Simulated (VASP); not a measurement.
Set up this calculation in VASP 6.6.1, as the native input.

* Task: density of states
* Functional: PBEsol
* Potentials or basis: VASP PAW PBE potentials, release 64 (Hg, Pd)
* Cutoff: 520 eV
* k mesh: 8 × 8 × 9
* Occupations: fermi-dirac, width 0.1 eV
* Spin: no spin polarisation
* Dipole correction: no
* k mesh for the DOS: 12 × 12 × 14
* Occupations for the DOS: tetrahedron
* Further INCAR settings: ALGO = Normal; EDIFF = 1e-06

HgPd:

```xyz
4
Lattice="4.2449 0.0000 0.0000 0.0000 4.2449 0.0000 0.0000 0.0000 3.6835" Properties=species:S:1:pos:R:3 pbc="T T T"
Hg    0.0000    0.0000    0.0000
Hg    2.1225    2.1225    0.0000
Pd    0.0000    2.1225    1.8418
Pd    2.1225    0.0000    1.8418
```

These files were run (other wordings do the same):

POSCAR

```
HgPd
1.0
    4.2449220000      0.0000000000      0.0000000000
    0.0000000000      4.2449220000      0.0000000000
    0.0000000000      0.0000000000      3.6835500000
Hg Pd
2 2
Direct
    0.0000000000      0.0000000000      0.0000000000
    0.5000000000      0.5000000000      0.0000000000
    0.0000000000      0.5000000000      0.5000000000
    0.5000000000      0.0000000000      0.5000000000
```

INCAR.step1

```
SYSTEM = HgPd
PREC     = Accurate       ! precision mode
ENCUT    = 520            ! plane-wave cutoff, eV
EDIFF    = 1E-6           ! SCF threshold, eV
ISMEAR   = -1             ! smearing method
SIGMA    = 0.1            ! smearing width, eV
LREAL    = .FALSE.        ! projectors in reciprocal space
LASPH    = .TRUE.         ! aspherical terms in the spheres
NELM     = 80             ! most SCF steps
ALGO     = Normal         ! electronic algorithm
ISIF     = 2              ! what is computed and relaxed
LWAVE    = .FALSE.        ! write WAVECAR
LCHARG   = .TRUE.         ! write CHGCAR
LMAXMIX  = 4              ! l up to which the mixer works
GGA      = PS             ! functional
NBANDS   = 30             ! bands
```

KPOINTS.step1

```
Automatic mesh
0
G
  8 8 9
  0 0 0
```

INCAR.step2

```
SYSTEM = HgPd
PREC     = Accurate       ! precision mode
ENCUT    = 520            ! plane-wave cutoff, eV
EDIFF    = 1E-6           ! SCF threshold, eV
ISMEAR   = -5             ! smearing method
SIGMA    = 0.1            ! smearing width, eV
LREAL    = .FALSE.        ! projectors in reciprocal space
LASPH    = .TRUE.         ! aspherical terms in the spheres
NELM     = 80             ! most SCF steps
ALGO     = Normal         ! electronic algorithm
ISIF     = 2              ! what is computed and relaxed
LWAVE    = .FALSE.        ! write WAVECAR
LCHARG   = .FALSE.        ! write CHGCAR
LMAXMIX  = 4              ! l up to which the mixer works
GGA      = PS             ! functional
LORBIT   = 10             ! projections on sites
NEDOS    = 2001           ! points of the DOS
ICHARG   = 11             ! starting density
```

KPOINTS.step2

```
Automatic mesh
0
G
  12 12 14
  0 0 0
```

Potentials or basis: VASP PAW PBE potentials, release 64 (Hg, Pd).

Launch:

```sh
$ cat potpaw_PBE.64/Hg/POTCAR potpaw_PBE.64/Pd/POTCAR > POTCAR
$ cp INCAR.step1 INCAR
$ cp KPOINTS.step1 KPOINTS
$ mpirun -np 1 vasp_std > vasp.out
$ cp INCAR.step2 INCAR
$ cp KPOINTS.step2 KPOINTS
$ mpirun -np 1 vasp_std > vasp.out
```

Results of the run:

* Valence electrons inside the program's atomic spheres: Hg 10.59; Pd 9.44

Wall time 2.1 min on 1 thread of Intel(R) Xeon(R) Platinum 8488C (Sapphire Rapids), with other jobs on the host, peak memory 0.43 GiB.
